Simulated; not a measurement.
# Fe3Ge (Fm-3m): a series of runs, part 2 of 2

The steps go on from the part before.

### 4 Band structure, r2SCAN, collinear spin, ferromagnetic start

input.yaml reads:

```yaml
crystal:
  lattice:
    - [0.0, 2.8755854299, 2.8755854299]
    - [2.8755854299, 0.0, 2.8755854299]
    - [2.8755854299, 2.8755854299, 0.0]
  atoms:
    - { symbol: Ge, position: [0.0, 0.0, 0.0] }
    - { symbol: Fe, position: [0.75, 0.75, 0.75], spin: 3.0 }
    - { symbol: Fe, position: [0.25, 0.25, 0.25], spin: 3.0 }
    - { symbol: Fe, position: [0.5, 0.5, 0.5], spin: 3.0 }
kpoints:
  mp_grid: { grid: [8, 8, 8] }
  band_path:
    path:
      - [0.0, 0.0, 0.0]
      - [0.5, 0.0, 0.5]
      - [0.5, 0.25, 0.75]
      - [0.375, 0.375, 0.75]
      - [0.0, 0.0, 0.0]
      - [0.5, 0.5, 0.5]
      - [0.625, 0.25, 0.625]
      - [0.5, 0.25, 0.75]
    npoints: 10
scf:
  occupations: { method: fermi_dirac, width: 0.05 }
hamiltonian:
  xc: r2scan
  pseudopotentials: { kind: all_electron, lapw: { basis_error: 0.002 } }
magnetization:
  spin_polarized: true
output:
  forces: true
  stress: true
  eigenvalues: true
```

Potentials or basis: all-electron LAPW, scalar-relativistic.

On the command line:

```bash
dft run input.yaml --threads 4 --pin off --max-ram 12288MiB --backend cpu --events-out ev --progress --plain --runs-dir out
```

Standard output:

```text
Warning: RAYON_NUM_THREADS=4 ignored (pool sized by the plan → 4); use --threads N
LAPW: plane waves up to 8.609 Å⁻¹, error target 2.0e-3 eV per atom; small_component_spin mean_spin; Fe in spheres of 1.245 Å, 16 of its electrons in bands, Dirac shells []; Ge in spheres of 1.245 Å, 22 of its electrons in bands, Dirac shells [] (how accurate: hamiltonian.pseudopotentials.lapw.basis_error, Limitations)
Engine: dft, aarch64-unknown-linux-gnu
Pseudopotentials: kind: all_electron
Pseudopotential: Ge, LAPW, valence charge 22, lapw/all_electron/scalar/gaussian/Ge, Koelling and Harmon's equation, gaussian nucleus
Pseudopotential: Fe, LAPW, valence charge 16, lapw/all_electron/scalar/gaussian/Fe, Koelling and Harmon's equation, gaussian nucleus
Functional definition: r2SCAN
[... 66 lines left out ...]
  atom   2  Fe     0.00000000    -0.00000000     0.00000000
  atom   3  Fe     0.00000000    -0.00000000     0.00000000
  atom   4  Fe     0.00000000    -0.00000000     0.00000000
  max |Σ_I F_I| component: 1.39e-17 eV/Å
--- Stress (GPa, compression-positive) ---
       -0.450640       0.000000      -0.000000
        0.000000      -0.450640      -0.000000
       -0.000000      -0.000000      -0.450640
  P = ⅓ Tr σ = -0.4506 GPa (-4.506 kbar)
--- Band table (eV; the first three rows and the last of 58) ---
  k-point 0 ↑: bands = ["-149.8166", "-95.1607", "-95.1607", "-95.1607", "-73.2734", "-72.9549", "-72.9471", "-38.0058", "-38.0058", "-38.0058", "-37.7023", "-37.7023", "-37.7023", "-37.6323", "-37.6323", "-37.6323", "-6.3853", "-6.3853", "-6.3853", "-6.3543", "-6.3543", "6.4985", "13.9719", "13.9719", "14.0071", "14.0071", "14.0071", "15.4572", "15.4572", "15.4572", "16.8477", "16.8477", "17.2935", "17.2935", "17.2935", "17.3207", "17.3207", "21.2718", "22.4869", "22.4869", "22.4869", "24.6114", "24.6114", "24.6114", "27.3843", "27.3843", "27.3843", "28.6077"]
  k-point 1 ↑: bands = ["-149.8166", "-95.1607", "-95.1607", "-95.1607", "-73.2728", "-72.9550", "-72.9476", "-38.0076", "-38.0076", "-38.0062", "-37.6994", "-37.6994", "-37.6957", "-37.6390", "-37.6335", "-37.6335", "-6.3855", "-6.3849", "-6.3849", "-6.3539", "-6.3539", "6.7019", "13.7443", "13.7443", "13.7879", "14.3719", "14.3719", "15.4281", "15.4281", "15.4363", "16.8236", "16.8236", "17.0186", "17.0641", "17.0641", "17.4426", "17.4426", "20.7308", "22.2904", "22.2904", "22.4342", "24.6000", "24.7237", "24.7237", "27.2484", "27.2484", "27.7818", "29.8234"]
  k-point 2 ↑: bands = ["-149.8166", "-95.1607", "-95.1607", "-95.1607", "-73.2714", "-72.9550", "-72.9490", "-38.0118", "-38.0118", "-38.0061", "-37.6919", "-37.6919", "-37.6803", "-37.6555", "-37.6369", "-37.6369", "-6.3862", "-6.3842", "-6.3842", "-6.3530", "-6.3530", "7.2757", "13.1613", "13.6485", "13.6485", "14.8009", "14.8009", "15.2332", "15.3883", "15.3883", "16.6398", "16.6565", "16.6565", "16.8784", "16.8784", "17.4526", "17.4526", "19.5592", "21.9989", "21.9989", "22.0865", "24.3442", "24.3442", "25.5938", "27.9767", "27.9767", "28.2224", "32.8309"]
  k-point 28 ↓: bands = ["-149.8293", "-95.1735", "-95.1735", "-95.1735", "-69.3624", "-69.3624", "-69.0647", "-34.2398", "-34.1753", "-34.1744", "-34.1744", "-34.0969", "-34.0969", "-33.8166", "-33.8166", "-33.7905", "-6.3932", "-6.3932", "-6.3869", "-6.3779", "-6.3728", "9.0234", "13.1189", "13.1189", "14.0817", "16.5722", "17.4383", "17.4383", "17.7758", "18.4686", "18.6019", "18.6019", "19.5396", "20.3533", "20.3533", "20.9658", "20.9906", "21.1200", "21.3847", "21.3847", "25.4309", "26.9148", "27.6970", "27.6970", "32.0573", "32.0573", "33.4717", "33.6826"]
```

Wall time 34 s (4 threads of Arm Neoverse V2, shared host); peak memory 0.91 GiB.

Results:

```
Free energy             : -161047.8044 eV
Pressure                : -0.5 GPa
Band gap along the path : none (metal or under the smearing width)
Net moment              : 7.08 μB per cell
Absolute moment         : 7.91 μB per cell
Site moments            : Ge -0.09; Fe +2.38, +2.69 μB
```

Levels at the corners of the path, in eV from the Fermi level:
Spin up:
```csv
point,band 37,band 38,band 39,band 40,band 41,band 42,band 43,band 44
Γ,-1.71,2.24,3.46,3.46,3.46,5.58,5.58,5.58
X,-1.74,-1.30,-1.30,-1.14,2.79,4.43,11.81,11.81
W,-1.72,-1.17,-1.17,-1.07,5.65,6.34,7.49,7.49
K,-1.33,-1.30,-1.00,-0.56,3.36,6.69,9.14,9.60
Γ,-1.71,2.24,3.46,3.46,3.46,5.58,5.58,5.58
L,-1.72,-1.27,2.80,2.80,3.01,4.37,4.37,7.56
U,-1.33,-1.30,-1.00,-0.56,3.36,6.69,9.14,9.60
W,-1.72,-1.17,-1.17,-1.07,5.65,6.34,7.49,7.49
```
Spin down:
| point | band 29 | band 30 | band 31 | band 32 | band 33 | band 34 | band 35 | band 36 |
| --- | --- | --- | --- | --- | --- | --- | --- | --- |
| Γ | -1.52 | -1.52 | 1.11 | 1.11 | 1.11 | 2.20 | 2.20 | 2.50 |
| X | -1.38 | -0.89 | -0.18 | -0.18 | 0.99 | 1.03 | 1.48 | 1.73 |
| W | -1.25 | -0.56 | -0.43 | -0.43 | 0.51 | 1.32 | 1.32 | 1.94 |
| K | -1.18 | -0.66 | -0.47 | -0.29 | 0.40 | 1.37 | 1.70 | 1.79 |
| Γ | -1.52 | -1.52 | 1.11 | 1.11 | 1.11 | 2.20 | 2.20 | 2.50 |
| L | -1.29 | -1.29 | -0.47 | 0.07 | 0.07 | 1.59 | 1.59 | 1.64 |
| U | -1.18 | -0.66 | -0.47 | -0.29 | 0.40 | 1.37 | 1.70 | 1.79 |
| W | -1.25 | -0.56 | -0.43 | -0.43 | 0.51 | 1.32 | 1.32 | 1.94 |

### 5 Overview

```csv
level,pressure (GPa),moment (μB)
PBEsol,-10.9,5.66
LDA,-19.2,5.18
r2SCAN,-0.5,7.08
```

Alike in all rows: task band structure; potentials or basis all-electron LAPW, scalar-relativistic; spin collinear, ferromagnetic start; cell as given; k mesh 8 × 8 × 8; cutoff (eV) 282; smearing fermi-dirac 0.05 eV; basis error allowed 0.002 eV/atom.

The pressure there spans -19.2 GPa (LDA) to -0.5 GPa (r2SCAN); a positive pressure means that this level wants a larger cell, a negative one a smaller.

Compare energies only between runs with the same functional and basis.
